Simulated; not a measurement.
Crystal: MnAu.

```xyz
2
Lattice="3.1887 0.0000 0.0000 0.0000 3.1887 0.0000 0.0000 0.0000 3.3099" Properties=species:S:1:pos:R:3 pbc="T T T"
Au    0.0000    0.0000    0.0000
Mn    1.5944    1.5944    1.6549
```

The cell comes from a database or a generator and needn't be the stable form of this composition.

Program: an electronic-structure code. Alike in all runs: potentials or basis all-electron LAPW, scalar-relativistic; spin collinear, ferromagnetic start; cell as given; k mesh 8 × 8 × 8; cutoff (eV) 248; smearing fermi-dirac 0.05 eV; basis error allowed 0.001 eV/atom.

Question: Order these runs on this cell by their pressure, lowest first.
A. level PBEsol+U; U Au d U = 2 eV, Mn d U = 2 eV
B. level LDA
C. level PBEsol+U; U Au d U = 8 eV, Mn d U = 8 eV
D. level PBEsol+U; U Au d U = 6 eV, Mn d U = 6 eV

Answer: B (-13.2 GPa), A (-1.6 GPa), D (8.4 GPa), C (12.1 GPa).

Caveats: the magnetic state may not be the lowest (some runs); U is the effective U less J, on atomic orbitals that reach past the spheres (some runs); the U is typed as a test and isn't derived for this compound (some runs).

Not every run made on this cell is shown here.

Cost: 4 timed runs behind this (inputs of 2 atoms) took 39 s to 2 min of wall time each, on 2 threads of Arm Neoverse V2 or Intel Xeon at 2.5 GHz (Skylake/Cascade Lake). For example: LDA band structure, 2 min. The hosts were shared, and the program was a development build.
